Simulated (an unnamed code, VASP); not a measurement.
# V (monovacancy in V) in two plane-wave programs

One calculation is typed for both programs; each brings its own data sets. How far apart do they land? The unnamed-code run is a path of several images between two structures; VASP solves one of them, and the two are compared there.

Program: the unnamed code. Level of theory: plane waves, with VASP 6.6.1 beside it; PBE. Results are calculated unless marked as measured.

### Step 1. The structure

The cell holds 53 atoms: 53 V. Its edges and angles: a = 9.086 Å, b = 9.086 Å, c = 9.086 Å, α = 90.0°, β = 90.0°, γ = 90.0°. It derives from V (V (Im-3m)). Nearest the centre at fractional (0.500, 0.500, 0.500): V27 at 0.17 Å, V50 at 2.60 Å, V46 at 2.60 Å, V34 at 2.60 Å, V52 at 2.62 Å, V28 at 2.68 Å, V32 at 2.68 Å, V44 at 2.68 Å.

### Step 2. The unnamed code: path of images, PBE

The unnamed code runs on its default PAW (the set named soft_2) files.

With cell and atoms fixed, the geometry can't cause a difference; cores, projectors, grids and the points listed under the comparison can.

Input file input.yaml:

```yaml
crystal:
  lattice:
    - [9.0861, 0.0, 0.0]
    - [0.0, 9.0861, 0.0]
    - [0.0, 0.0, 9.0861]
  atoms:
    - { symbol: V, position: [0.0, 0.0, 0.0] }
    - { symbol: V, position: [0.167025927, 0.167025927, 0.167025927] }
    - { symbol: V, position: [0.0, 0.0, 0.332821871] }
    - { symbol: V, position: [0.16883193, 0.16883193, 0.5] }
    - { symbol: V, position: [0.0, 0.0, 0.667178129] }
    - { symbol: V, position: [0.167025927, 0.167025927, 0.832974073] }
    - { symbol: V, position: [0.0, 0.332821871, 0.0] }
    - { symbol: V, position: [0.16883193, 0.5, 0.16883193] }
    - { symbol: V, position: [0.0, 0.33091978, 0.33091978] }
    - { symbol: V, position: [0.156371607, 0.5, 0.5] }
    - { symbol: V, position: [0.0, 0.33091978, 0.66908022] }
    - { symbol: V, position: [0.16883193, 0.5, 0.83116807] }
    - { symbol: V, position: [0.0, 0.667178129, 0.0] }
    - { symbol: V, position: [0.167025927, 0.832974073, 0.167025927] }
    - { symbol: V, position: [0.0, 0.66908022, 0.33091978] }
    - { symbol: V, position: [0.16883193, 0.83116807, 0.5] }
    - { symbol: V, position: [0.0, 0.66908022, 0.66908022] }
    - { symbol: V, position: [0.167025927, 0.832974073, 0.832974073] }
    - { symbol: V, position: [0.332821871, 0.0, 0.0] }
    - { symbol: V, position: [0.5, 0.16883193, 0.16883193] }
    - { symbol: V, position: [0.33091978, 0.0, 0.33091978] }
    - { symbol: V, position: [0.5, 0.156371607, 0.5] }
    - { symbol: V, position: [0.33091978, 0.0, 0.66908022] }
    - { symbol: V, position: [0.5, 0.16883193, 0.83116807] }
    - { symbol: V, position: [0.33091978, 0.33091978, 0.0] }
    - { symbol: V, position: [0.5, 0.5, 0.156371607] }
    - { symbol: V, position: [0.343863225, 0.343863225, 0.343863225] }
    - { symbol: V, position: [0.343863225, 0.343863225, 0.656136775] }
    - { symbol: V, position: [0.5, 0.5, 0.843628393] }
    - { symbol: V, position: [0.33091978, 0.66908022, 0.0] }
    - { symbol: V, position: [0.5, 0.83116807, 0.16883193] }
    - { symbol: V, position: [0.343863225, 0.656136775, 0.343863225] }
    - { symbol: V, position: [0.5, 0.843628393, 0.5] }
    - { symbol: V, position: [0.343863225, 0.656136775, 0.656136775] }
    - { symbol: V, position: [0.5, 0.83116807, 0.83116807] }
    - { symbol: V, position: [0.667178129, 0.0, 0.0] }
    - { symbol: V, position: [0.832974073, 0.167025927, 0.167025927] }
    - { symbol: V, position: [0.66908022, 0.0, 0.33091978] }
    - { symbol: V, position: [0.83116807, 0.16883193, 0.5] }
    - { symbol: V, position: [0.66908022, 0.0, 0.66908022] }
    - { symbol: V, position: [0.832974073, 0.167025927, 0.832974073] }
    - { symbol: V, position: [0.66908022, 0.33091978, 0.0] }
    - { symbol: V, position: [0.83116807, 0.5, 0.16883193] }
    - { symbol: V, position: [0.656136775, 0.343863225, 0.343863225] }
    - { symbol: V, position: [0.843628393, 0.5, 0.5] }
    - { symbol: V, position: [0.656136775, 0.343863225, 0.656136775] }
    - { symbol: V, position: [0.83116807, 0.5, 0.83116807] }
    - { symbol: V, position: [0.66908022, 0.66908022, 0.0] }
    - { symbol: V, position: [0.832974073, 0.832974073, 0.167025927] }
    - { symbol: V, position: [0.656136775, 0.656136775, 0.343863225] }
    - { symbol: V, position: [0.83116807, 0.83116807, 0.5] }
    - { symbol: V, position: [0.656136775, 0.656136775, 0.656136775] }
    - { symbol: V, position: [0.832974073, 0.832974073, 0.832974073] }
basis:
  ecutwfc: 420
  xc_grid: 2
hamiltonian:
  xc: pbe
kpoints:
  mp_grid: { grid: [3, 3, 3] }
scf:
  occupations: { method: methfessel_paxton, width: 0.1 }
  max_iter: 120
output:
  forces: true
neb:
  images: 3
  f_tol: 0.04
  climbing: true
  initial_path: idpp
  max_iterations: 40
  order_check: false
  final_atoms:
    - { symbol: V, position: [0.000359344, 0.000359344, 0.000359344] }
    - { symbol: V, position: [0.177196677, 0.177196677, 0.177196677] }
    - { symbol: V, position: [0.002165124, 0.002165124, 0.333333333] }
    - { symbol: V, position: [0.177196677, 0.177196677, 0.48946999] }
    - { symbol: V, position: [0.000359344, 0.000359344, 0.666307323] }
    - { symbol: V, position: [0.164253051, 0.164253051, 0.833333333] }
    - { symbol: V, position: [0.002165124, 0.333333333, 0.002165124] }
    - { symbol: V, position: [0.177196677, 0.48946999, 0.177196677] }
    - { symbol: V, position: [-0.010295397, 0.333333333, 0.333333333] }
    - { symbol: V, position: [0.177196677, 0.48946999, 0.48946999] }
    - { symbol: V, position: [0.002165124, 0.333333333, 0.664501543] }
    - { symbol: V, position: [0.164253051, 0.502413616, 0.833333333] }
    - { symbol: V, position: [0.000359344, 0.666307323, 0.000359344] }
    - { symbol: V, position: [0.164253051, 0.833333333, 0.164253051] }
    - { symbol: V, position: [0.002165124, 0.664501543, 0.333333333] }
    - { symbol: V, position: [0.164253051, 0.833333333, 0.502413616] }
    - { symbol: V, position: [0.000359344, 0.666307323, 0.666307323] }
    - { symbol: V, position: [0.166155766, 0.833333333, 0.833333333] }
    - { symbol: V, position: [0.333333333, 0.002165124, 0.002165124] }
    - { symbol: V, position: [0.48946999, 0.177196677, 0.177196677] }
    - { symbol: V, position: [0.333333333, -0.010295397, 0.333333333] }
    - { symbol: V, position: [0.48946999, 0.177196677, 0.48946999] }
    - { symbol: V, position: [0.333333333, 0.002165124, 0.664501543] }
    - { symbol: V, position: [0.502413616, 0.164253051, 0.833333333] }
    - { symbol: V, position: [0.333333333, 0.333333333, -0.010295397] }
    - { symbol: V, position: [0.48946999, 0.48946999, 0.177196677] }
    - { symbol: V, position: [0.48946999, 0.48946999, 0.48946999] }
    - { symbol: V, position: [0.333333333, 0.333333333, 0.676962064] }
    - { symbol: V, position: [0.502413616, 0.502413616, 0.833333333] }
    - { symbol: V, position: [0.333333333, 0.664501543, 0.002165124] }
    - { symbol: V, position: [0.502413616, 0.833333333, 0.164253051] }
    - { symbol: V, position: [0.333333333, 0.676962064, 0.333333333] }
    - { symbol: V, position: [0.502413616, 0.833333333, 0.502413616] }
    - { symbol: V, position: [0.333333333, 0.664501543, 0.664501543] }
    - { symbol: V, position: [0.5005109, 0.833333333, 0.833333333] }
    - { symbol: V, position: [0.666307323, 0.000359344, 0.000359344] }
    - { symbol: V, position: [0.833333333, 0.164253051, 0.164253051] }
    - { symbol: V, position: [0.664501543, 0.002165124, 0.333333333] }
    - { symbol: V, position: [0.833333333, 0.164253051, 0.502413616] }
    - { symbol: V, position: [0.666307323, 0.000359344, 0.666307323] }
    - { symbol: V, position: [0.833333333, 0.166155766, 0.833333333] }
    - { symbol: V, position: [0.664501543, 0.333333333, 0.002165124] }
    - { symbol: V, position: [0.833333333, 0.502413616, 0.164253051] }
    - { symbol: V, position: [0.676962064, 0.333333333, 0.333333333] }
    - { symbol: V, position: [0.833333333, 0.502413616, 0.502413616] }
    - { symbol: V, position: [0.664501543, 0.333333333, 0.664501543] }
    - { symbol: V, position: [0.833333333, 0.5005109, 0.833333333] }
    - { symbol: V, position: [0.666307323, 0.666307323, 0.000359344] }
    - { symbol: V, position: [0.833333333, 0.833333333, 0.166155766] }
    - { symbol: V, position: [0.664501543, 0.664501543, 0.333333333] }
    - { symbol: V, position: [0.833333333, 0.833333333, 0.5005109] }
    - { symbol: V, position: [0.666307323, 0.666307323, 0.666307323] }
    - { symbol: V, position: [0.833333333, 0.833333333, 0.833333333] }
```

Launch:

```sh
dft run input.yaml --threads 8 --pin off --max-ram 14131MiB --backend cpu --events-out ev --progress --plain --runs-dir out
```

Numbers of over 12 decimals in the logs are rounded to 6 here.

Output:

```text
Warning: neb: disabling space-group detection — the band's intermediate images generally break the endpoint symmetry, so no spatial operation reduces the k-mesh or symmetrises the density, except that a semilocal band can use its path's symmetry ahead of convergence; time reversal is kept, so that k and −k are solved as one point where they differ and the mesh holds both, and exact exchange and, on two spinor compone [...]
Engine: dft, aarch64-unknown-linux-gnu
Pseudopotentials: kind: paw
Pseudopotential: V, paw, valence charge 13, recommended cutoff 420 eV (normal), V.paw
Functional definition: PBE
  parameter kappa = 0.804
  parameter beta = 0.066725
  exchange = pbe_x(kappa = kappa, mu = beta*pi^2/3)
  correlation = pbe_c(beta = beta)
NEB image 0
Crystal: 53 atoms, lattice volume = 750.123 Å³
Basis set: ecut = 420 eV, 14771 PW (Γ), exchange–correlation on 128×128×128 points (8 copies of the dense FFT grid, shifted against one another)
Bands: 414, of which v1, the nominal top of the filled ones, is band 345 counted from 1 (344 counted from 0)
Symmetry: 1 space group operations
k-points: 14 of 27 (time reversal used)
Non-local potential: V, projectors of the file, l = 0: 3, l = 1: 2, l = 2: 3, l = 3: 1
PAW form: soft (Blöchl's): semilocal exchange-correlation on the pseudo side does not see the compensation charge
PAW one-centre angular grid: V, 590 points (default); XC on 64 Gauss nodes
Initial density: superposition of atomic densities (neutral atoms: chi_scale 0, normalization atom), corrected by the library's trained network
Initial wavefunctions: pseudopotential atomic-orbital guess
Functional: x = pbe(κ = 0.804, μ = 0.219515), c = pbe(β = 0.066725)
SCF iter   1: F=—  HF=-154354.740707 eV  |F-HF|=—  |Δ(HF+E_count)|=         —  Δρ=1.77e-2  dr2=1.03e1  ethr=1.77e-3  ⟨swp⟩=7.9  Hψ=23087  notcnv=0
preconditioner: auto → Kerker (q_TF=auto, 2.690 Å⁻¹)  [metal: Δε(μ)=0.026 eV  Ē_g=2.808 eV  σ=0.100 eV  W_gap=0.21  n_scr=250 (ndim 8)  ℏωp=22.1 eV  f_vac=0.000  D(μ)=111.59/eV (n_scr^D=1790)]
SCF iter   2: F=—  HF=-154354.525329 eV  |F-HF|=—  |Δ(HF+E_count)|=   2.15e-1  S|Δr|=    0.00e0  Δρ=7.19e-3  dr2=2.25e0  ethr=1.49e-3  ⟨swp⟩=1.0  Hψ=6678  notcnv=0  defer=1
SCF iter   3: F=—  HF=-154354.463333 eV  |F-HF|=—  |Δ(HF+E_count)|=   6.20e-2  S|Δr|=    0.00e0  Δρ=1.15e-3  dr2=1.68e-2  ethr=3.27e-4  ⟨swp⟩=1.1  Hψ=5168  notcnv=0  defer=3
SCF iter   4: F=—  HF=-154354.462766 eV  |F-HF|=—  |Δ(HF+E_count)|=   5.67e-4  S|Δr|=    0.00e0  Δρ=5.52e-4  dr2=3.85e-3  ethr=2.43e-6  ⟨swp⟩=2.0  Hψ=7081  notcnv=0  defer=3
SCF iter   5: F=—  HF=-154354.462177 eV  |F-HF|=—  |Δ(HF+E_count)|=   5.89e-4  S|Δr|=    0.00e0  Δρ=2.09e-4  dr2=9.58e-4  ethr=5.59e-7  ⟨swp⟩=2.0  Hψ=6995  notcnv=0  defer=3
SCF iter   6: F=—  HF=-154354.462084 eV  |F-HF|=—  |Δ(HF+E_count)|=   9.27e-5  S|Δr|=    0.00e0  Δρ=8.43e-5  dr2=1.19e-4  ethr=1.39e-7  ⟨swp⟩=2.0  Hψ=6927  notcnv=0  defer=3
SCF iter   7: F=—  HF=-154354.462014 eV  |F-HF|=—  |Δ(HF+E_count)|=   6.97e-5  S|Δr|=    0.00e0  Δρ=3.92e-5  dr2=2.06e-5  ethr=1.73e-8  ⟨swp⟩=2.0  Hψ=7076  notcnv=0  defer=3
SCF iter   8: F=—  HF=-154354.464416 eV  |F-HF|=—  |Δ(HF+E_count)|=   2.40e-3  S|Δr|=    0.00e0  Δρ=1.47e-5  dr2=3.19e-6  ethr=2.99e-9  ⟨swp⟩=2.0  Hψ=7195  notcnv=0  defer=83
SCF iter   9: F=—  HF=-154354.464416 eV  |F-HF|=—  |Δ(HF+E_count)|=   9.59e-8  S|Δr|=    0.00e0  Δρ=4.40e-6  dr2=2.41e-7  ethr=4.63e-10  ⟨swp⟩=2.0  Hψ=6748  notcnv=0  defer=83
SCF iter  10: F=-154354.464416 eV  HF=-154354.464416 eV  |F-HF|=1.71e-8  |Δ(HF+E_count)|=   9.95e-9  S|Δr|=    0.00e0  Δρ=1.09e-6  dr2=2.16e-8  ethr=1.45e-11  ⟨swp⟩=3.0  Hψ=12826  notcnv=0
SCF 1 converged in 10 iterations: F = -154354.464416 eV  dr2 = 2.16e-8
  greatest PAW one-centre occupation: 1.000 electrons in one spin orbital (limit 2), on the V atom at site 21 (counted from 0), in its partial waves of l = 0
NSCF: frozen V_eff on 14 k-points
NEB image 4
SCF iter   1: F=—  HF=-154354.727570 eV  |F-HF|=—  |Δ(HF+E_count)|=         —  Δρ=1.75e-2  dr2=9.98e0  ethr=1.77e-3  ⟨swp⟩=8.0  Hψ=22890  notcnv=0
preconditioner: auto → Kerker (q_TF=auto, 2.690 Å⁻¹)  [metal: Δε(μ)=0.025 eV  Ē_g=2.808 eV  σ=0.100 eV  W_gap=0.21  n_scr=250 (ndim 8)  ℏωp=22.1 eV  f_vac=0.000  D(μ)=112.08/eV (n_scr^D=1790)]
SCF iter   2: F=—  HF=-154354.529506 eV  |F-HF|=—  |Δ(HF+E_count)|=   1.98e-1  S|Δr|=    0.00e0  Δρ=7.32e-3  dr2=2.33e0  ethr=1.45e-3  ⟨swp⟩=1.0  Hψ=6678  notcnv=0  defer=2
[...]
this run last wrote the band of iteration 6 to <dir>; this run last wrote the band within `neb.f_tol` of iteration 5 to <dir>
--- NEB band (5 images, 6 band iterations, 152 SCF iterations) ---
  forward barrier  = 0.452331 eV
  backward barrier = 0.452331 eV
  lagrangian_above_aufbau_ev (what the smearing adds, to first order; not taken off the barriers): saddle image +0.001916 eV, end points -0.008268 and -0.008268 eV
  climbing image's point = of an order that was not read
  energies are F+E_penalty+E_count in eV, relative to image 0
  image     s (Å)  Δ vs image 0  max|band force component| (eV/Å)
      0    0.0000      0.000000                                 —
      1    0.6445      0.160720                          1.377e-2
  *   2    1.2872      0.452331                          1.092e-2
      3    1.9309      0.160305                          1.456e-2
      4    2.5758      0.000000                                 —
  climbing-image geometry (image 2):
  cell:  # Å, volume = 750.1231 Å³
    - [9.0861, 0.0, 0.0]
    - [0.0, 9.0861, 0.0]
    - [0.0, 0.0, 9.0861]
  atoms:
    - { symbol: V, position: [0.00176906, 0.00179114, 0.00129323] }
    - { symbol: V, position: [0.177160, 0.176767, 0.176591] }
    - { symbol: V, position: [0.00231964, 0.00217001, 0.334160] }
    - { symbol: V, position: [0.175363, 0.175264, 0.493083] }
    - { symbol: V, position: [0.000381202, 0.000522693, 0.665118] }
    - { symbol: V, position: [0.164739, 0.164792, 0.835263] }
    - { symbol: V, position: [0.00219411, 0.334707, 0.00205424] }
    - { symbol: V, position: [0.175313, 0.493303, 0.175428] }
    - { symbol: V, position: [-0.00822552, 0.334357, 0.334283] }
    - { symbol: V, position: [0.158713, 0.498996, 0.499142] }
    - { symbol: V, position: [0.000634378, 0.330773, 0.668537] }
    - { symbol: V, position: [0.164562, 0.502826, 0.832678] }
    - { symbol: V, position: [0.00034817, 0.665730, 0.000272761] }
    - { symbol: V, position: [0.164792, 0.835704, 0.164587] }
    - { symbol: V, position: [0.000584484, 0.668682, 0.330709] }
    - { symbol: V, position: [0.164507, 0.832528, 0.502491] }
    - { symbol: V, position: [-0.00249929, 0.668792, 0.668595] }
    - { symbol: V, position: [0.167839, 0.833155, 0.832782] }
    - { symbol: V, position: [0.334685, 0.00205808, 0.00204186] }
    - { symbol: V, position: [0.493458, 0.175237, 0.175422] }
    - { symbol: V, position: [0.334450, -0.00862625, 0.334254] }
    - { symbol: V, position: [0.499067, 0.158661, 0.499057] }
    - { symbol: V, position: [0.330616, 0.000692143, 0.668506] }
    - { symbol: V, position: [0.502840, 0.164699, 0.832596] }
[...]
- { symbol: V, position: [0.657872, 0.340074, 0.658121] }
    - { symbol: V, position: [0.831022, 0.499040, 0.831352] }
    - { symbol: V, position: [0.668565, 0.668644, -0.00213577] }
    - { symbol: V, position: [0.833051, 0.833055, 0.167665] }
    - { symbol: V, position: [0.657922, 0.657878, 0.340229] }
    - { symbol: V, position: [0.831095, 0.831166, 0.498697] }
    - { symbol: V, position: [0.656137, 0.656428, 0.656982] }
    - { symbol: V, position: [0.831738, 0.831929, 0.831608] }
```

It took 36 min on 8 threads of Arm Neoverse V2, shared host; peak memory 10 GiB.

In the SCF lines HF is the Harris–Foulkes energy and dr2 the Hartree energy of the density residual, in eV; the loop may stop once dr2 is under the threshold and the program's other checks hold. Hψ counts applications of the Hamiltonian.

(Part 1 of 2 ends here.)

[Lines on the potential files, build, host, timing and source positions are cut from VASP's logs without a mark.]

[Logs are printed without paths, hosts, clocks, repeated set-up lines and the standing remarks that a program may print on its own settings, such as how far it seeks lower states.]

[Hosts, paths, dates, database ids (printed as entryN), source tags and the programs' standing remarks are cut or masked in the printed files.]

[VASP runs that did not converge can be left out without a line of their own.]
